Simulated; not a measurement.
**WC: the effect of functional**

The system is WC.

```
CELL_PARAMETERS angstrom
0.00000 2.16305 2.16305
2.16305 0.00000 2.16305
2.16305 2.16305 0.00000
ATOMIC_POSITIONS crystal
W 0.00000 0.00000 0.00000
C 0.50000 0.50000 0.50000
```

Measurements of this composition are mostly on another form, of space group No. 187.

The cell isn't the ideal one: volume scaled by 0.96.

Alike in all runs:

| Quantity | Value |
| --- | --- |
| Program | unnamed code |
| Task | single point |
| Potentials or basis | all-electron LAPW, scalar-relativistic |
| Cutoff | 347 eV (chosen from the basis error) |
| Basis error allowed | 0.001 eV/atom |
| k mesh | 10 × 10 × 10 |
| Occupations | fermi-dirac, width 0.05 eV |
| Spin | no spin polarisation |

| functional | pressure (GPa) |
| --- | --- |
| LDA | ? |
| PBEsol | 5.2 |
| r2SCAN | 10.6 |

Task: What does the run with functional LDA give?

Result: Pressure -1.2 GPa.

Wall-clock times with 2 atoms in the input: LDA single point, 20 s; PBEsol single point, 24 s; r2SCAN single point, 29 s. They ran on one thread of AMD EPYC 7R43 (Zen 3). This isn't a like-for-like benchmark. The hosts were shared with other jobs. The program was a development build.
